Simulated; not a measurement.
All numbers below come from DFT PBE, scalar-relativistic, plane waves, PAW. Settings: cutoff 420 eV, Γ-centred meshes spaced at most about 0.3 Å⁻¹, and about 0.25 Å⁻¹ or finer for metals (2π included), Gaussian smearing. No spin polarisation.

Each guess is relaxed in cell and atoms at zero pressure, on a coarse mesh first where it starts far from rest and then on a converged one. The steps can't lower the symmetry of the start, but it can rise. Energies are static (0 K, no zero-point motion).

Two unrelaxed guesses for SiTe₂:

A.

```
CELL_PARAMETERS angstrom
0.00000 2.51262 4.28987
2.45080 0.00000 4.28987
2.45080 2.51262 0.00000
ATOMIC_POSITIONS crystal
Si 0.50000 0.50000 0.50000
Te 0.00000 0.50000 0.00000
Te 0.50000 0.00000 0.50000
```

B.

```
CELL_PARAMETERS angstrom
6.23094 0.00000 0.00000
0.00000 6.23094 0.00000
0.00000 0.00000 4.75329
ATOMIC_POSITIONS crystal
Si 0.00000 0.00000 0.60971
Si 0.00000 0.00000 0.20130
Te 0.18218 0.50000 0.75493
Te 0.81782 0.50000 0.75493
Te 0.50000 0.18218 0.75493
Te 0.50000 0.81782 0.75493
```

Question: Where do they end, and which end is lower?

Answer: A ends lower, by 186 meV/atom. A: Fmmm at 17.6 Å³/atom → Fmmm at 35.6 Å³/atom; B: P4mm at 30.8 Å³/atom → P4/mmm at 39.6 Å³/atom. Counting Te atoms around Si (those within 1.25 times the shortest such distance or 1.15 times the sum of covalent radii; the shortest distance is added where it is long for a bond), the end of A has Si 4 and the end of B has Si 8 from 4.1 Å. The end of B holds Si–Si chains (shortest 2.19 Å) and Te–Te units of three or more atoms (shortest 2.80 Å); in the end of A the shortest Si–Si distance is 4.94 Å and the shortest Te–Te distance is 3.14 Å, near bonding range too. End of A. Conventional cell: a = 6.273 Å, b = 7.643 Å, c = 8.919 Å. Around Si lie 4 Te at 2.73 Å; around Te lie 2 Si at 2.73 Å and 2 Te at 3.14 Å. End of B. Conventional cell: a = 7.202 Å, c = 4.576 Å. Si is surrounded by 1 Si at 2.19 Å and 1 Si at 2.38 Å; Te is surrounded by 2 Te at 2.80 Å and 1 Te at 3.25 Å.

Ends held by symmetry can be saddle points. Neither end is the lowest form computed: that has the cadmium iodide type, space group P-3m1 (No. 164), is reached from a Materials Project cell and lies 0.50 eV/atom below the better end. Even the lowest of the cells shown lies +0.55 eV/atom against the elements. No dispersion correction is applied, so the spacing and binding between layers, chains or molecules are poorly described (Fmmm, P4/mmm), and this can change margins and order among such cells. Spin–orbit coupling, which can matter for Te, is left out. Some structure types and database cells were kept out of the candidates from the start, so a known form may be missing.
